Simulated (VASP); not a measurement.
The system is HgS.

```
CELL_PARAMETERS angstrom
0.00000 2.92585 2.92585
2.92585 0.00000 2.92585
2.92585 2.92585 0.00000
ATOMIC_POSITIONS crystal
Hg 0.00000 0.00000 0.00000
S 0.75000 0.75000 0.75000
```

Measurements of this composition are mostly on another form, of space group No. 152.

| Property | Result |
| --- | --- |
| Program | VASP 6.6.1 |
| Task | relaxation of cell and atoms |
| Functional | rev-vdW-DF2 |
| Potentials or basis | VASP PAW PBE potentials, release 64 (Hg, S) |
| Cutoff | 600 eV |
| k mesh | 8 × 8 × 8 |
| Occupations | fermi-dirac, width 0.05 eV |
| Spin | no spin polarisation |

At the start: pressure 3.4 GPa; volume 25.05 Å³/atom.

Where does the relaxation end?

Over 3 steps the energy falls by 13.5 meV/atom and the volume is 26.41 Å³/atom (+5.4 %); space group F-43m (No. 216, to 0.05 Å).

The path:
```
step  energy change (eV)  largest force (eV/Å)  pressure (GPa)  volume (Å³)
   1              0.0000                0.0000            3.38        50.09
   2             -0.0226                0.0000           -1.18        54.02
   3             -0.0269                0.0000           -0.02        52.81
```

Final structure:
```
Hg S
1.0
     0.00000    2.97781    2.97781
     2.97781    0.00000    2.97781
     2.97781    2.97781    0.00000
Hg S
1 1
Cartesian
  0.0000 0.0000 0.0000
  4.4667 4.4667 4.4667
```

Caveat: the PAW data sets were made with another functional, which shifts forces and pressure a little.

The rev-vdW-DF2 cell relaxation behind this (2 atoms in its input) took 3.4 min of wall time on one MPI rank of Intel Xeon 6975P-C (Granite Rapids). The command was `mpirun -np 1 vasp_std > vasp.out`. The host was shared with other jobs, which can slow a run.
